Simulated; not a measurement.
The system is MnF2.

```xyz
6
Lattice="4.8738 0.0000 0.0000 0.0000 4.8738 0.0000 0.0000 0.0000 3.3107" Properties=species:S:1:pos:R:3 pbc="T T T"
Mn    2.4369    2.4369    1.6554
Mn    0.0000    0.0000    0.0000
F     3.9249    0.9489    1.6554
F     3.3858    3.3858    0.0000
F     0.9489    3.9249    1.6554
F     1.4880    1.4880    0.0000
```

Base run:

* Program: an electronic-structure code
* Functional: PBE
* Potentials or basis: built-in PAW
* Cutoff: 420 eV (not typed: the program's choice for these potentials)
* k mesh: 5 × 5 × 7
* Occupations: fermi-dirac, width 0.05 eV
* Spin: collinear spin, ferromagnetic start
* Starting moments: [8.0, 8.0, 0.0, 0.0, 0.0, 0.0] μB
* Fixed moment: 16 μB

Its results: pressure 53.1 GPa; site moments Mn +4.32; F +0.92 μB; largest force 0.461 eV/Å.

**Question.** The run is repeated on the same cell with these changes: fixed moment from 16 μB to 6 μB; moments at the start from [8.0, 8.0, 0.0, 0.0, 0.0, 0.0] to [3.0, 3.0, 0.0, 0.0, 0.0, 0.0]. What comes out?

**Answer.** Pressure -6.6 GPa; site moments Mn +2.59; F +0.02 μB; largest force 0.237 eV/Å.

Caveats: the total moment is fixed, so each spin has its own Fermi level; only a ferromagnetic start was run, and an antiferromagnetic order may lie lower in energy; the thresholds are loose for stress; the pressure on the cell as given is tens of GPa (some runs).

Time and hardware: two timed runs behind this (PBE single point; inputs of 6 atoms) took 11 s of wall time each, on 2 threads of AMD EPYC 7R43 (Zen 3). Launch command: `dft run input.yaml --threads 2 --pin off --max-ram 5632MiB --backend cpu --events-out ev --progress --plain --runs-dir out`. The hosts were shared, and the program was a development build.
